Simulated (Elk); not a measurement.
# Along the shortest CuAu bond

```xyz
2
Lattice="1.4431 0.8331 4.2562 -1.4431 0.8331 4.2562 0.0000 -1.6663 4.2562" Properties=species:S:1:pos:R:3 pbc="T T T"
Cu    0.0000    0.0000    6.3843
Au    0.0000    0.0000    0.0000
```

Atoms are numbered in the order listed.

The cell is the one relaxed in the Materials Project (mp-1225677), not relaxed further here; entries there can be hypothetical.

Spin–orbit coupling is left out, though it moves levels of the heavy atoms by tenths of an eV or more.

These are results of Elk 11.2.3 with local patches, DFT, PBE, all-electron APW+lo, Dirac cores, scalar-relativistic bands, not measurements.

Settings: a Γ-centred 12×12×12 k mesh, Fermi–Dirac smearing of 0.0272 eV, R·Kmax = 8 on the mean sphere radius, lmax = 10, no spin polarisation; no run of a second program bears this one out, and levels, gaps and moments can depend on Elk's basis and start.

The line runs from the nucleus of Au2 to its nearest neighbour, Cu1 or a periodic image of it, 2.703 Å away.

Sphere radii: Cu 2.15, Au 2.51 bohr.

The ELF can kink where the line crosses a sphere's surface.

Rows next to the minimum are withheld:

| x (Å) | density (e/Å³) | ELF |
| --- | --- | --- |
| 0.092 | 2240 | 0.69 |
| 0.183 | 392 | 0.62 |
| 0.275 | 121 | 0.60 |
| 0.366 | 34 | 0.32 |
| 0.458 | 16.2 | 0.45 |
| 0.550 | 9.43 | 0.62 |
| 0.641 | 5.5 | 0.63 |
| 0.733 | 3.2 | 0.56 |
| 0.825 | 1.91 | 0.47 |
| 0.916 | 1.19 | 0.39 |
| 1.008 | 0.783 | 0.34 |
| 1.099 | 0.549 | 0.30 |
| 1.832 | 0.605 | 0.16 |
| 1.924 | 0.985 | 0.21 |
| 2.016 | 1.79 | 0.32 |
| 2.107 | 3.6 | 0.48 |
| 2.199 | 7.69 | 0.65 |
| 2.291 | 16.6 | 0.75 |
| 2.382 | 32.8 | 0.73 |
| 2.474 | 53.3 | 0.33 |
| 2.565 | 216 | 0.56 |

Problem. What are the place and value of the density minimum between the two nuclei?

Solution. 0.28 e/Å³, about 1.47 Å from Au2, where the ELF is 0.21.

Cost: the Elk run behind this (2 atoms in its input) took 3.3 min on one thread (processor not recorded).
